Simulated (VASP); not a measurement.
# SiC: molecular dynamics at constant enthalpy

SiC, F-43m (no. 216), 216 atoms in the cell. PBE, molecular dynamics; PAW potentials Si, C (PBE set).

Ensemble: NpH; Starting temperature (K): 700; Forces from: machine-learned force field; Force field trained on: 32 atoms, 2x2x2 mesh.

## Input

INCAR.step1:
```
SYSTEM = SiC
ML_LMLFF = .True. ; ML_MODE = run
IBRION = 0 ; ISYM = 0
ML_OUTBLOCK = 10 ; TEBEG = 700
TEEND = 700 ; MDALGO = 3
ISIF = 3 ; LANGEVIN_GAMMA = 5 5
LANGEVIN_GAMMA_L = 5 ; PMASS = 500
NSW = 5000 ; POTIM = 1.0
RANDOM_SEED = 720930 0 0
```

INCAR.step2, as INCAR.step1 but for:
```
- LANGEVIN_GAMMA = 5 5
- LANGEVIN_GAMMA_L = 5
- NSW = 5000
+ LANGEVIN_GAMMA = 0 0
+ LANGEVIN_GAMMA_L = 0
+ NSW = 20000
```

KPOINTS:
```
k-points
0
Gamma
  1 1 1
```

POSCAR.step1:
```
SiC
1.0
   13.0740000000      0.0000000000      0.0000000000
    0.0000000000     13.0740000000      0.0000000000
    0.0000000000      0.0000000000     13.0740000000
Si C
108 108
Direct
    0.0000000000      0.0000000000      0.0000000000
    0.0000000000      0.0000000000      0.3333333333
    0.0000000000      0.0000000000      0.6666666667
    0.0000000000      0.3333333333      0.0000000000
    0.0000000000      0.3333333333      0.3333333333
    0.0000000000      0.3333333333      0.6666666667
    0.0000000000      0.6666666667      0.0000000000
    0.0000000000      0.6666666667      0.3333333333
    0.0000000000      0.6666666667      0.6666666667
    0.3333333333      0.0000000000      0.0000000000
    0.3333333333      0.0000000000      0.3333333333
    0.3333333333      0.0000000000      0.6666666667
    0.3333333333      0.3333333333      0.0000000000
    0.3333333333      0.3333333333      0.3333333333
    0.3333333333      0.3333333333      0.6666666667
    0.3333333333      0.6666666667      0.0000000000
    0.3333333333      0.6666666667      0.3333333333
    0.3333333333      0.6666666667      0.6666666667
    0.6666666667      0.0000000000      0.0000000000
    0.6666666667      0.0000000000      0.3333333333
    0.6666666667      0.0000000000      0.6666666667
    0.6666666667      0.3333333333      0.0000000000
    0.6666666667      0.3333333333      0.3333333333
    0.6666666667      0.3333333333      0.6666666667
    0.6666666667      0.6666666667      0.0000000000
    0.6666666667      0.6666666667      0.3333333333
    0.6666666667      0.6666666667      0.6666666667
    0.0000000000      0.1666666667      0.1666666667
    0.0000000000      0.1666666667      0.5000000000
    0.0000000000      0.1666666667      0.8333333333
    0.0000000000      0.5000000000      0.1666666667
    0.0000000000      0.5000000000      0.5000000000
    0.0000000000      0.5000000000      0.8333333333
    0.0000000000      0.8333333333      0.1666666667
    0.0000000000      0.8333333333      0.5000000000
    0.0000000000      0.8333333333      0.8333333333
    0.3333333333      0.1666666667      0.1666666667
    0.3333333333      0.1666666667      0.5000000000
    0.3333333333      0.1666666667      0.8333333333
    0.3333333333      0.5000000000      0.1666666667
    0.3333333333      0.5000000000      0.5000000000
    0.3333333333      0.5000000000      0.8333333333
    0.3333333333      0.8333333333      0.1666666667
    0.3333333333      0.8333333333      0.5000000000
    0.3333333333      0.8333333333      0.8333333333
    0.6666666667      0.1666666667      0.1666666667
    0.6666666667      0.1666666667      0.5000000000
    0.6666666667      0.1666666667      0.8333333333
    0.6666666667      0.5000000000      0.1666666667
    0.6666666667      0.5000000000      0.5000000000
    0.6666666667      0.5000000000      0.8333333333
    0.6666666667      0.8333333333      0.1666666667
    0.6666666667      0.8333333333      0.5000000000
    0.6666666667      0.8333333333      0.8333333333
    0.1666666667      0.0000000000      0.1666666667
    0.1666666667      0.0000000000      0.5000000000
    0.1666666667      0.0000000000      0.8333333333
    0.1666666667      0.3333333333      0.1666666667
    0.1666666667      0.3333333333      0.5000000000
    0.1666666667      0.3333333333      0.8333333333
    0.1666666667      0.6666666667      0.1666666667
    0.1666666667      0.6666666667      0.5000000000
    0.1666666667      0.6666666667      0.8333333333
    0.5000000000      0.0000000000      0.1666666667
    0.5000000000      0.0000000000      0.5000000000
    0.5000000000      0.0000000000      0.8333333333
    0.5000000000      0.3333333333      0.1666666667
    0.5000000000      0.3333333333      0.5000000000
    0.5000000000      0.3333333333      0.8333333333
[... 95 lines left out ...]
    0.2500000000      0.0833333333      0.9166666667
    0.2500000000      0.4166666667      0.2500000000
    0.2500000000      0.4166666667      0.5833333333
    0.2500000000      0.4166666667      0.9166666667
    0.2500000000      0.7500000000      0.2500000000
    0.2500000000      0.7500000000      0.5833333333
    0.2500000000      0.7500000000      0.9166666667
    0.5833333333      0.0833333333      0.2500000000
    0.5833333333      0.0833333333      0.5833333333
    0.5833333333      0.0833333333      0.9166666667
    0.5833333333      0.4166666667      0.2500000000
    0.5833333333      0.4166666667      0.5833333333
    0.5833333333      0.4166666667      0.9166666667
    0.5833333333      0.7500000000      0.2500000000
    0.5833333333      0.7500000000      0.5833333333
    0.5833333333      0.7500000000      0.9166666667
    0.9166666667      0.0833333333      0.2500000000
    0.9166666667      0.0833333333      0.5833333333
    0.9166666667      0.0833333333      0.9166666667
    0.9166666667      0.4166666667      0.2500000000
    0.9166666667      0.4166666667      0.5833333333
    0.9166666667      0.4166666667      0.9166666667
    0.9166666667      0.7500000000      0.2500000000
    0.9166666667      0.7500000000      0.5833333333
    0.9166666667      0.7500000000      0.9166666667
    0.2500000000      0.2500000000      0.0833333333
    0.2500000000      0.2500000000      0.4166666667
    0.2500000000      0.2500000000      0.7500000000
    0.2500000000      0.5833333333      0.0833333333
    0.2500000000      0.5833333333      0.4166666667
    0.2500000000      0.5833333333      0.7500000000
    0.2500000000      0.9166666667      0.0833333333
    0.2500000000      0.9166666667      0.4166666667
    0.2500000000      0.9166666667      0.7500000000
    0.5833333333      0.2500000000      0.0833333333
    0.5833333333      0.2500000000      0.4166666667
    0.5833333333      0.2500000000      0.7500000000
    0.5833333333      0.5833333333      0.0833333333
    0.5833333333      0.5833333333      0.4166666667
    0.5833333333      0.5833333333      0.7500000000
    0.5833333333      0.9166666667      0.0833333333
    0.5833333333      0.9166666667      0.4166666667
    0.5833333333      0.9166666667      0.7500000000
    0.9166666667      0.2500000000      0.0833333333
    0.9166666667      0.2500000000      0.4166666667
    0.9166666667      0.2500000000      0.7500000000
    0.9166666667      0.5833333333      0.0833333333
    0.9166666667      0.5833333333      0.4166666667
    0.9166666667      0.5833333333      0.7500000000
    0.9166666667      0.9166666667      0.0833333333
    0.9166666667      0.9166666667      0.4166666667
    0.9166666667      0.9166666667      0.7500000000
```

Commands (each step's output is kept before the next begins):
```
cat potpaw_PBE.64/Si/POTCAR potpaw_PBE.64/C/POTCAR > POTCAR
cp ../ML_FF ML_FF
cp INCAR.step1 INCAR
cp POSCAR.step1 POSCAR
mpirun -np 8 vasp_std > vasp.out
cp CONTCAR POSCAR
cp ../ML_FF ML_FF
cp INCAR.step2 INCAR
mpirun -np 8 vasp_std > vasp.out
```

## Result

- Mean volume (Å³/atom): 10.631
- Mean temperature (K): 722
- Standard error of the mean temperature (K): 0.1
- Spread of the conserved energy (meV/atom): 0.10
- Standard error of the mean volume (Å³/atom): 0.0008
- Mean pressure (GPa): 0.00
- First-shell coordination: C-Si 4.0

Course of the run:

| Time (fs) | Temperature (K) | Potential energy less the first (meV/atom) | Conserved energy less the first (meV/atom) | Volume (Å³/atom) |
|---|---|---|---|---|
| 10 | 722 | 0.0 | 0.00 | 10.732 |
| 1520 | 694 | 3.7 | 0.02 | 10.536 |
| 3030 | 722 | -0.0 | 0.01 | 10.723 |
| 4550 | 772 | -6.5 | -0.02 | 10.534 |
| 6230 | 790 | -8.9 | -0.04 | 10.622 |
| 7740 | 694 | 3.6 | 0.02 | 10.667 |
| 9250 | 703 | 2.5 | 0.02 | 10.576 |
| 10760 | 702 | 2.7 | 0.02 | 10.701 |
| 12270 | 696 | 3.4 | 0.02 | 10.536 |
| 13780 | 722 | -0.0 | 0.01 | 10.717 |
| 15460 | 747 | -3.2 | 0.01 | 10.567 |
| 16980 | 751 | -3.8 | 0.00 | 10.705 |
| 18490 | 660 | 8.2 | 0.04 | 10.574 |
| 20000 | 717 | 0.7 | 0.02 | 10.657 |

REPORT:
```
MDALGO =   3
        LANGEVIN_GAMMA =     0.000    0.000
      LANGEVIN_GAMMA_L =     0.000
               SCALING =       0
                 CNEXP =     9.000   14.000
                 PMASS =   500.00000
   LATTICE_CONSTRAINTS =   T T T (X,Y,Z) = 9 degree(s) of freedom
           RANDOM_SEED =            720930                0                0

   original number of atomic DOF:        648
   number of independent constraints:      0
   number of active DOF:                 648

========================================
         MD step No.      10
========================================

   p_b>      0.000    -27.258      9.346    -17.911

   t_b>    700.000    724.507    549.709    722.112

  >Energies
                    E_tot             E_pot             E_kin               EPS                ES
   e_b>   -0.15876549E+04   -0.16080965E+04    0.20441635E+02    0.00000000E+00    0.00000000E+00

           RANDOM_SEED =            720930            13140                0

[... steps left out ...]

========================================
         MD step No.   20000
========================================

   p_b>      0.000    -14.926      9.247     -5.680

   t_b>    700.000    708.620   1301.822    716.746

  >Energies
                    E_tot             E_pot             E_kin               EPS                ES
   e_b>   -0.15876514E+04   -0.16079411E+04    0.20289724E+02    0.00000000E+00    0.00000000E+00

           RANDOM_SEED =            720930           280001               26
```

REPORT.step1:
```
MDALGO =   3
        LANGEVIN_GAMMA =     5.000    5.000
      LANGEVIN_GAMMA_L =     5.000
               SCALING =       0
                 CNEXP =     9.000   14.000
                 PMASS =   500.00000
   LATTICE_CONSTRAINTS =   T T T (X,Y,Z) = 9 degree(s) of freedom
           RANDOM_SEED =            720930                0                0

   original number of atomic DOF:        648
   number of independent constraints:      0
   number of active DOF:                 648

  Atomic velocities initialized by STEP_tb

  Lattice velocities initialized by STEP_tb

========================================
         MD step No.      10
========================================

   p_b>      0.000     43.858      3.607     47.465

   t_b>    700.000    244.315    558.643    248.621

  >Energies
                    E_tot             E_pot             E_kin               EPS                ES
   e_b>   -0.16080254E+04   -0.16150634E+04    0.70379841E+01    0.00000000E+00    0.00000000E+00

           RANDOM_SEED =            720930            14454                0

[... steps left out ...]

========================================
         MD step No.    5000
========================================

   p_b>      0.000    -26.412      9.521    -16.891

   t_b>    700.000    729.400    738.683    729.527

  >Energies
                    E_tot             E_pot             E_kin               EPS                ES
   e_b>   -0.15875972E+04   -0.16082487E+04    0.20651535E+02    0.00000000E+00    0.00000000E+00

           RANDOM_SEED =            720930           571314                6
```

OSZICAR:
```
10 T=   722. E= -.15876549E+04 F= -.16080965E+04 E0= -.16080965E+04  EK= 0.20442E+02 SP= 0.00E+00 SK= 0.00E+00
     20 T=   721. E= -.15876540E+04 F= -.16080601E+04 E0= -.16080601E+04  EK= 0.20406E+02 SP= 0.00E+00 SK= 0.00E+00
     30 T=   712. E= -.15876551E+04 F= -.16077965E+04 E0= -.16077965E+04  EK= 0.20141E+02 SP= 0.00E+00 SK= 0.00E+00
     40 T=   673. E= -.15876522E+04 F= -.16067081E+04 E0= -.16067081E+04  EK= 0.19056E+02 SP= 0.00E+00 SK= 0.00E+00
     50 T=   712. E= -.15876550E+04 F= -.16078181E+04 E0= -.16078181E+04  EK= 0.20163E+02 SP= 0.00E+00 SK= 0.00E+00
     60 T=   723. E= -.15876526E+04 F= -.16081166E+04 E0= -.16081166E+04  EK= 0.20464E+02 SP= 0.00E+00 SK= 0.00E+00
     70 T=   776. E= -.15876570E+04 F= -.16096127E+04 E0= -.16096127E+04  EK= 0.21956E+02 SP= 0.00E+00 SK= 0.00E+00
     80 T=   704. E= -.15876500E+04 F= -.16075896E+04 E0= -.16075896E+04  EK= 0.19940E+02 SP= 0.00E+00 SK= 0.00E+00
     90 T=   708. E= -.15876531E+04 F= -.16076995E+04 E0= -.16076995E+04  EK= 0.20046E+02 SP= 0.00E+00 SK= 0.00E+00
    100 T=   748. E= -.15876550E+04 F= -.16088427E+04 E0= -.16088427E+04  EK= 0.21188E+02 SP= 0.00E+00 SK= 0.00E+00
[... left out ...]
  16920 T=   713. E= -.15876531E+04 F= -.16078323E+04 E0= -.16078323E+04  EK= 0.20179E+02 SP= 0.00E+00 SK= 0.00E+00
  17440 T=   731. E= -.15876558E+04 F= -.16083451E+04 E0= -.16083451E+04  EK= 0.20689E+02 SP= 0.00E+00 SK= 0.00E+00
  17950 T=   725. E= -.15876600E+04 F= -.16081766E+04 E0= -.16081766E+04  EK= 0.20517E+02 SP= 0.00E+00 SK= 0.00E+00
  18460 T=   746. E= -.15876540E+04 F= -.16087667E+04 E0= -.16087667E+04  EK= 0.21113E+02 SP= 0.00E+00 SK= 0.00E+00
  18970 T=   687. E= -.15876530E+04 F= -.16071144E+04 E0= -.16071144E+04  EK= 0.19461E+02 SP= 0.00E+00 SK= 0.00E+00
  19490 T=   731. E= -.15876558E+04 F= -.16083366E+04 E0= -.16083366E+04  EK= 0.20681E+02 SP= 0.00E+00 SK= 0.00E+00
  20000 T=   717. E= -.15876514E+04 F= -.16079411E+04 E0= -.16079411E+04  EK= 0.20290E+02 SP= 0.00E+00 SK= 0.00E+00
```

OSZICAR.step1:
```
10 T=   249. E= -.16080254E+04 F= -.16150634E+04 E0= -.16150634E+04  EK= 0.70380E+01 SP= 0.00E+00 SK= 0.00E+00
     20 T=   418. E= -.16073369E+04 F= -.16191777E+04 E0= -.16191777E+04  EK= 0.11841E+02 SP= 0.00E+00 SK= 0.00E+00
     30 T=   277. E= -.16058802E+04 F= -.16137164E+04 E0= -.16137164E+04  EK= 0.78362E+01 SP= 0.00E+00 SK= 0.00E+00
     40 T=   480. E= -.16052536E+04 F= -.16188522E+04 E0= -.16188522E+04  EK= 0.13599E+02 SP= 0.00E+00 SK= 0.00E+00
     50 T=   410. E= -.16048137E+04 F= -.16164093E+04 E0= -.16164093E+04  EK= 0.11596E+02 SP= 0.00E+00 SK= 0.00E+00
     60 T=   491. E= -.16042936E+04 F= -.16181874E+04 E0= -.16181874E+04  EK= 0.13894E+02 SP= 0.00E+00 SK= 0.00E+00
     70 T=   462. E= -.16032342E+04 F= -.16163264E+04 E0= -.16163264E+04  EK= 0.13092E+02 SP= 0.00E+00 SK= 0.00E+00
     80 T=   442. E= -.16018635E+04 F= -.16143893E+04 E0= -.16143893E+04  EK= 0.12526E+02 SP= 0.00E+00 SK= 0.00E+00
     90 T=   491. E= -.16012389E+04 F= -.16151455E+04 E0= -.16151455E+04  EK= 0.13907E+02 SP= 0.00E+00 SK= 0.00E+00
    100 T=   482. E= -.16011205E+04 F= -.16147734E+04 E0= -.16147734E+04  EK= 0.13653E+02 SP= 0.00E+00 SK= 0.00E+00
[... left out ...]
   4230 T=   695. E= -.15874173E+04 F= -.16070800E+04 E0= -.16070800E+04  EK= 0.19663E+02 SP= 0.00E+00 SK= 0.00E+00
   4360 T=   720. E= -.15884742E+04 F= -.16088551E+04 E0= -.16088551E+04  EK= 0.20381E+02 SP= 0.00E+00 SK= 0.00E+00
   4490 T=   682. E= -.15895540E+04 F= -.16088639E+04 E0= -.16088639E+04  EK= 0.19310E+02 SP= 0.00E+00 SK= 0.00E+00
   4620 T=   638. E= -.15893641E+04 F= -.16074309E+04 E0= -.16074309E+04  EK= 0.18067E+02 SP= 0.00E+00 SK= 0.00E+00
   4740 T=   719. E= -.15873369E+04 F= -.16076784E+04 E0= -.16076784E+04  EK= 0.20342E+02 SP= 0.00E+00 SK= 0.00E+00
   4870 T=   668. E= -.15883811E+04 F= -.16072983E+04 E0= -.16072983E+04  EK= 0.18917E+02 SP= 0.00E+00 SK= 0.00E+00
   5000 T=   730. E= -.15875972E+04 F= -.16082487E+04 E0= -.16082487E+04  EK= 0.20652E+02 SP= 0.00E+00 SK= 0.00E+00
```

Limits: the forces come from a machine-learned force field (ML_FF) trained on 32 atoms, 2x2x2 mesh in a run that isn't shown, not from a calculation at each step.

VASP 6.6.1 took 247 s on 8 cores (Intel Xeon Platinum 8559C (Emerald Rapids)), a shared host.
